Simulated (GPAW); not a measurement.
Runs of GPAW 26.7.0 on TiPd. The structure is tetragonal, space group P4/mmm (No. 123). Conventional cell: a = 2.815 Å, b = 2.815 Å, c = 3.866 Å, α = 90.00°, β = 90.00°, γ = 90.00°. Around Pd (site symmetry 4/mmm) lie 8 Ti at 2.77 Å and 4 Pd at 2.81 Å. Around Ti (site symmetry 4/mmm) lie 8 Pd at 2.77 Å and 4 Ti at 2.81 Å. The cell comes from a database or a generator and needn't be the stable form of this composition.

```tsv
task	level	potentials or basis	cell	k mesh	optimizer	fmax	max steps	target pressure	convergence	gap on the mesh (eV)	pressure (GPa)	V0 of scaled cells (Å³/atom)	B0 (GPa)
relaxation of cell and atoms	PBEsol	PAW data sets generated in the run's folder for this functional, pw	relaxed to 5 GPa	8 × 8 × 6	BFGS	0.02 eV/Å	60	5 GPa	density=1e-05 forces=0.0001	none	5.0	-	-
single point	PBEsol	PAW data sets generated in the run's folder for this functional, pw	as given	9 × 9 × 7	-	-	-	-	-	none	-3.9	-	-
relaxation of cell and atoms	PBEsol	PAW data sets generated in the run's folder for this functional, pw	relaxed to 30 GPa	8 × 8 × 6	BFGS	0.02 eV/Å	60	30 GPa	density=1e-05 forces=0.0001	none	30.1	-	-
single point	PBEsol	PAW data sets generated in the run's folder for this functional, pw	atoms moved at random, drawn with an rms of 0.05 Å	9 × 9 × 7	-	-	-	-	-	none	-3.4	-	-
band structure	LDA	the program's PAW data sets (release 1.2.1) made for this functional, pw	as given	8 × 8 × 6	-	-	-	-	-	-	-9.1	-	-
relaxation of cell and atoms	PBEsol	PAW data sets generated in the run's folder for this functional, pw	relaxed to 20 GPa	8 × 8 × 6	BFGS	0.02 eV/Å	60	20 GPa	density=1e-05 forces=0.0001	none	20.1	-	-
relaxation of cell and atoms	PBEsol	PAW data sets generated in the run's folder for this functional, pw	relaxed	8 × 8 × 6	BFGS	0.02 eV/Å	60	-	density=1e-05 forces=0.0001	none	-0.1	-	-
band structure	PBEsol	PAW data sets generated in the run's folder for this functional, pw	as given	8 × 8 × 6	-	-	-	-	-	-	-3.8	-	-
relaxation of cell and atoms	PBEsol	PAW data sets generated in the run's folder for this functional, pw	relaxed to 10 GPa	8 × 8 × 6	BFGS	0.02 eV/Å	60	10 GPa	density=1e-05 forces=0.0001	none	9.9	-	-
relaxation of cell and atoms	PBEsol	PAW data sets generated in the run's folder for this functional, pw	relaxed to 2 GPa	8 × 8 × 6	BFGS	0.02 eV/Å	60	2 GPa	density=1e-05 forces=0.0001	none	2.0	-	-
equation of state	LDA	the program's PAW data sets (release 1.2.1) made for this functional, pw	as given	8 × 8 × 6	-	-	-	-	-	-	-	(a)	(b)
equation of state	PBEsol	PAW data sets generated in the run's folder for this functional, pw	as given	9 × 9 × 7	-	-	-	-	-	-	-	15.00	175
```

Alike in all rows: no spin polarisation; cutoff (eV) 600; smearing fermi-dirac 0.05 eV.

Question: Estimate the missing entries.

Answer: (a) 14.56; (b) 190.

Caveats: the real-space grid changes only in steps as the cell moves (some runs); the cell was scaled at fixed shape and fractional positions, which overstates the stiffness of a crystal with free parameters, most of all of layers and chains (some runs).

A k mesh can miss the band edges, and the runs leave out spin-orbit coupling on Pd.

A gap of «none» marks a metal or a gap under the smearing width.

Wall times with 2 atoms in the input: LDA band structure, 60 s; PBEsol band structure, 67 s; PBEsol single point (2 runs), 39 s to 2.6 min each; PBEsol cell relaxation (6 runs), 2 to 3.5 min each; LDA equation of state, 4.4 min; PBEsol equation of state, 4.7 min. They ran on one thread of Arm Neoverse V1 or Intel Xeon Platinum 8259CL (Skylake/Cascade Lake). This isn't a like-for-like benchmark. The hosts were shared, so the times are rough.
